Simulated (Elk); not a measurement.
Runs of Elk 11.2.3 (patched build) on SnTe. It takes space group F-43m (No. 216, cubic). The conventional cell has a = 7.222 Å, b = 7.222 Å, c = 7.222 Å, α = 90.00°, β = 90.00°, γ = 90.00°. Te (site symmetry -43m) is surrounded by 4 Sn at 3.13 Å. Sn (site symmetry -43m) has 4 Te at 3.13 Å as nearest neighbours. Measurements of this composition are mostly on another form, of space group No. 225.

| task | level | potentials or basis | spin | k mesh | meta-GGA potential | bands given to Wannier90 (first, last) | wannier projections | num wann | tasks | rgkmax | mesh quality | gap on the mesh (eV) |
| --- | --- | --- | --- | --- | --- | --- | --- | --- | --- | --- | --- | --- |
| Wannier functions | r2SCAN | APW+lo | off | 4 × 4 × 4 | local Kohn-Sham, partly deorbitalised | [14, 27] | Te sp, Sn sp | 8 | [0] | 8 | coarse | none |
| band structure | PBEsol | APW+lo | off | 6 × 6 × 6 | - | - | - | - | [0, 21] | 8 | not flagged | (a) |
| band structure | PBEsol | APW+lo | off | 7 × 7 × 7 | - | - | - | - | [0, 21] | 8 | not flagged | 0.29 |
| single point | PBEsol | APW+lo converged | off | 7 × 7 × 7 | - | - | - | - | [0, 33, 43, 53] | 10 | not flagged | 0.29 |

Alike in all rows: cell as given; smearing fermi-dirac 0.05 eV.

Fill in the values left out.

(a) 0.23.

Caveats: some runs use coarse meshes; spin-orbit coupling is left out, which moves the levels of the heavy elements (some runs); the mesh misses the band edges, which the band path finds closer together (some runs); this program builds an approximate local potential for meta-GGAs, so gaps lie well below those of generalised Kohn-Sham codes, and volumes and moduli can be off by 1 to 2 % and 10 % (some runs); an odd mesh through Γ misses points on the zone boundary, where band edges often lie (some runs).

A k mesh can miss the band edges, and the runs leave out spin-orbit coupling on Sn, Te.

A gap of «none» marks a metal or a gap under the smearing width.

Not every run made on this cell is shown here.

Run times: 4 timed runs behind this (inputs of 2 atoms) needed 17 s to 3.9 min of wall time each, on 2 threads of various Arm Neoverse and Intel Xeon processors. Of these: PBEsol band structure (2 runs), 17 to 26 s each; PBEsol single point, 3.7 min. Each time covers all that its run computed. The hosts were shared, so the times are rough.
